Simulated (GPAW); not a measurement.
Crystal: TiNi.

```
Ni Ti
1.0
     2.98807    0.00000    0.00000
     0.00000    2.98807    0.00000
     0.00000    0.00000    2.98807
Ni Ti
1 1
Direct
  0.00000 0.00000 0.00000
  0.50000 0.50000 0.50000
```

The cell comes from a database or a generator and needn't be the stable form of this composition.

Base run:

| Item | Value |
| --- | --- |
| Program | GPAW 26.7.0 |
| Functional | BLYP |
| Potentials or basis | PAW data sets generated in the run's folder for this functional |
| Cutoff | 600 eV |
| Basis | pw |
| k mesh | 9 × 9 × 9 |
| Occupations | fermi-dirac, width 0.05 eV |
| Spin | collinear spin, ferromagnetic start |
| Starting moments | [1.0, 1.0] μB |

Its results: pressure 9.3 GPa; net moment 0.00 μB per cell.

Question: The run is repeated on the same cell with these changes: functional from BLYP to r2SCAN; potentials or basis from PAW data sets generated in the run's folder for this functional to GPAW PAW data sets (gpaw-data 1.2.1). What comes out?

Answer: Pressure 1.5 GPa; net moment 0.52 μB per cell; site moments Ni +0.19; Ti +0.23 μB.

Caveats: the stock nickel data set gives pressures a few GPa off other programs; the PAW data sets were made with another functional, which shifts forces and pressure a little (some runs).

Not every run made on this cell is shown here.

Wall times with 2 atoms in the input: BLYP band structure, 1.9 min; r2SCAN band structure, 5.3 min. They ran on one thread of Arm Neoverse V1. The times give a sense of scale, and aren't a controlled comparison. The hosts were shared with other jobs.
